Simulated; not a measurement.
Input and command of a calculation (plane waves; scalar-relativistic PAW potentials unless the input names others):

```yaml
crystal:
  lattice:
    - [0.0, 3.1524634354, 3.1524634354]
    - [3.1524634354, 0.0, 3.1524634354]
    - [3.1524634354, 3.1524634354, 0.0]
  atoms:
    - { symbol: Rb, position: [0.0, 0.0, 0.0], spin: 2.0 }
basis:
  ecutwfc: 420
kpoints:
  mp_grid: { grid: [12, 12, 12] }
hamiltonian:
  xc: pbesol
scf:
  occupations: { method: gaussian, width: 0.1 }
  max_iter: 75
output:
  forces: true
  eigenvalues: true
  stress: true
```

```bash
dft run input.yaml --threads 1 --pin off --max-ram 1331MiB --backend cpu --events-out ev --progress --plain --runs-dir out
```

What will the program do with this input?

The program refuses it, because of a moment without spin polarisation (crystal.atoms[0].spin: not typed → 2.0). Without that key it is accepted.

Abridged log:
```
Error: inconsistent input (magnetization.spin_polarized): false but per-atom `spin:`, `per_species`, `initial_magnetization`, `magnetic_field`, or `spin_locking` is set
```